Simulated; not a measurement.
# InSe (R3m): notebook, part 2 of 2

Earlier steps stand in the parts before.

### Step 4. Single point, PBE

Contents of input.yaml:

```yaml
crystal:
  lattice:
    - [2.0, 1.1547005384, 8.44]
    - [-2.0, 1.1547005384, 8.44]
    - [0.0, -2.3094010768, 8.44]
  atoms:
    - { symbol: In, position: [0.8886, 0.8886, 0.8886] }
    - { symbol: In, position: [0.0, 0.0, 0.0] }
    - { symbol: Se, position: [0.1719, 0.1719, 0.1719] }
    - { symbol: Se, position: [0.3835, 0.3835, 0.3835] }
hamiltonian:
  xc: pbe
  pseudopotentials: { kind: paw }
kpoints:
  mp_grid: { grid: [6, 6, 6] }
scf:
  occupations: { method: fermi_dirac, width: 0.05 }
output:
  forces: true
  stress: true
  eigenvalues: true
  write_density: true
  write_potential: true
  elf: true
  volumetric_format: npy
```

Potentials or basis: built-in PAW.

The run is started by

```
$ dft run input.yaml --threads 2 --pin off --max-ram 5120MiB --backend cpu --events-out ev --progress --plain --runs-dir out
```

The program printed:

```text
Warning: RAYON_NUM_THREADS=2 ignored (pool sized by the plan → 2); use --threads N
basis.fft_grid_basis auto: the FFT boxes are laid along the combinations [[1, -1, 0], [0, 1, 0], [0, -1, 1]] of the cell's own vectors, 4.000, 8.750 and 4.000 Å long. The dense box has 27×60×27 points. Along the cell's own vectors, as sized, it would have 60×60×60, 4.94 times as many. Of the 6 symmetry operations that the crystal satisfies within crystal.symmetry.tolerance (time reversal apart; of a slab, those that keep its plane) the dense box along the cell's own vectors carries 6, and the one as laid loses 4 of those. basis.fft_grid_basis: typed keeps the cell's own vectors: state it where this run's energies or levels are differenced outside the engine with another run's, or held beside a run that keeps those vectors. Those combinations have planes normal to reciprocal vector 3, as the cell's own vectors have. Each planar average written beside output.write_density, output.write_potential has a row for each plane of the box: 27. The volumetric files lie along those combinations, not along the cell's own vectors: a cube or XSF file states them, and fields.json those of NumPy files.
Engine: dft, x86_64-unknown-linux-gnu
Pseudopotentials: kind: paw
Pseudopotential: In, paw, valence charge 13, recommended cutoff 420 eV (normal), In.paw
Pseudopotential: Se, paw, valence charge 16, recommended cutoff 420 eV (normal), Se.paw
Functional definition: PBE
  parameter kappa = 0.804
  parameter beta = 0.06672455060314922
  exchange = pbe_x(kappa = kappa, mu = beta*pi^2/3)
  correlation = pbe_c(beta = beta)
Crystal: 4 atoms, lattice volume = 116.948 Å³
[... 48 lines left out ...]
  atom   3  Se     0.00000000     0.00000000    -0.25660425
  atom   4  Se     0.00000000    -0.00000000     0.24099376
  max |Σ_I F_I| component: 6.60e-6 eV/Å
--- Stress (GPa, compression-positive) ---
        3.181706       0.000000       0.000000
        0.000000       3.181706      -0.000000
        0.000000      -0.000000       1.940393
  P = ⅓ Tr σ = 2.7679 GPa (27.679 kbar)
--- Band table (eV; the first three rows and the last of 32) ---
  k-point 0: bands = ["-40.1823", "-40.1823", "-40.1744", "-40.1744", "-40.1538", "-40.1538", "-40.1475", "-40.1475", "-40.1431", "-40.1374", "-7.4968", "-7.3272", "-7.3272", "-7.2549", "-7.2549", "-7.2320", "-7.2320", "-7.0652", "-7.0652", "-7.0622", "-6.2755", "-5.8759", "0.9895", "3.8424", "5.7721", "5.9777", "5.9777", "6.0706", "6.0706", "8.9790", "9.3892", "11.6845", "11.6845", "12.4653", "12.7791"]
  k-point 1: bands = ["-40.1823", "-40.1822", "-40.1744", "-40.1743", "-40.1538", "-40.1538", "-40.1475", "-40.1475", "-40.1431", "-40.1373", "-7.5135", "-7.4078", "-7.3622", "-7.3217", "-7.2391", "-7.2356", "-7.2194", "-7.1063", "-7.0674", "-6.9855", "-5.9771", "-5.6255", "1.1756", "3.3547", "4.5663", "5.4332", "5.6567", "5.7901", "6.2325", "9.4214", "10.0418", "11.0183", "11.8391", "11.9204", "13.0830"]
  k-point 2: bands = ["-40.1823", "-40.1821", "-40.1744", "-40.1742", "-40.1539", "-40.1538", "-40.1476", "-40.1475", "-40.1430", "-40.1372", "-7.6156", "-7.5094", "-7.4323", "-7.3184", "-7.2533", "-7.1976", "-7.1857", "-7.1250", "-7.0708", "-6.9278", "-5.3635", "-5.1083", "1.2260", "2.2343", "3.4641", "5.1543", "5.1614", "5.2782", "6.0918", "8.8303", "9.3237", "11.0487", "11.5160", "12.0984", "13.7859"]
  k-point 31: bands = ["-40.1823", "-40.1823", "-40.1744", "-40.1744", "-40.1538", "-40.1538", "-40.1475", "-40.1475", "-40.1431", "-40.1374", "-7.4965", "-7.3274", "-7.3274", "-7.2547", "-7.2547", "-7.2320", "-7.2320", "-7.0710", "-7.0651", "-7.0651", "-6.1335", "-6.0251", "1.3379", "2.9486", "5.9098", "5.9098", "6.1448", "6.1448", "7.2805", "7.7224", "9.4502", "11.6022", "11.6022", "12.9034", "12.9034"]
```

It took 3.7 s on 2 threads of INTEL XEON PLATINUM 8581C at 2.30GHz (Emerald Rapids), shared host; peak memory 0.45 GiB.

What came out:

```yaml
Free_energy: -22135.8615 eV
Pressure: 2.8 GPa
Largest_force: 0.363 eV/Å
Band_gap_on_the_k_mesh: 0.44 eV, direct
```

Forces on the atoms (eV/Å):
```
In   0.000  0.000  0.363
In   0.000  0.000 -0.348
Se   0.000  0.000 -0.257
Se   0.000  0.000  0.241
```

Caveat: spin-orbit coupling is left out, which moves the levels of the heavy elements.

### Step 5. The runs side by side

| task | level | cell | k mesh | gap on the mesh (eV) | pressure (GPa) | relaxed volume (Å³/atom) |
| --- | --- | --- | --- | --- | --- | --- |
| relaxation of cell and atoms | PBEsol+D3(BJ) | relaxed | 8 × 8 × 8 | 0.34 | 0.0 | 27.38 |
| relaxation of cell and atoms | rPW86-PBE | relaxed | 8 × 8 × 8 | - | 0.0 | 33.79 |
| single point | PBE | as given | 6 × 6 × 6 | 0.44 | 2.8 | - |

Alike in all rows: potentials or basis built-in PAW; no spin polarisation; cutoff (eV) 420; smearing fermi-dirac 0.05 eV.

Caveats: the plane-wave basis is chosen anew once the cell has moved, so the energies of steps on either side of that aren't comparable (some runs); spin-orbit coupling is left out, which moves the levels of the heavy elements (some runs); the PAW data sets come from PBE, with cores solved anew for the run's functional, which leaves a small shift of forces and pressure (some runs); the volume moved by over 15 % (some runs); the volume moved by +16 % from the deposited cell, more than functionals usually miss (some runs).

Total energies depend on the potentials used, so only differences within one code and one set of settings carry meaning.

### Step 6. Comparison with measurements

Step 4. Against the measured gap of InSe, 1.25 eV (300 K; “The Interaction of Hydrogen with the van der Waals Crystal γ-InSe”, 2020, pmc:7321205), the calculated 0.44 eV is off by -0.81 eV. Spin-orbit coupling on In, Se is left out. The value is that of PBE on a finite k mesh, which can miss the band edges, without temperature or zero-point motion. Semilocal functionals fall short of measured gaps as a rule.
